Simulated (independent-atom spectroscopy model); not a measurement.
Simulated primary fluorescence of a thick homogeneous sample (Sherman equation, xraylib cascade cross sections); no secondary enhancement or detector response. Only a fixed set of main lines is modelled (Kα, Kβ; from Sc Lℓ, Lη, Lα, Lβ1-4,6,15, Lγ1-3; from Gd Mα and Mβ, which are rough), and Siegbahn partners within 80 eV are merged at their weighted mean. Lines under 1 keV or 0.3 % are left out. Conditions: 12 keV photons, incidence 90°, take-off 30° from the surface.

Q: Every element of the compound shows at least one peak. Which elements are present, and in what ratio?

```
energy (keV)  relative intensity
       1.379                 6.8
       1.419                 3.4
       1.490                0.74
       2.270                59.1
       2.362                37.6
       2.905                 3.1
       3.112                 1.1
       3.286               100.0
       3.487                48.1
       3.559                19.9
       3.608                0.89
       3.714                13.8
       3.922                 5.8
       4.160                 4.2
```

A: TlInSe₂. Assignments: 1.379 Se Lα1,2, 1.419 Se Lβ1, 1.490 Se Lβ3,4, 2.270 Tl Mα1,2, 2.362 Tl Mβ, 2.905 In Lℓ, 3.112 In Lη, 3.286 In Lα1,2, 3.487 In Lβ1, 3.559 In Lβ3,4, 3.608 In Lβ6, 3.714 In Lβ2,15, 3.922 In Lγ1, 4.160 In Lγ2,3. In a thick sample the intensity ratios also depend on absorption in the matrix, so the composition follows only by matching a full calculation.
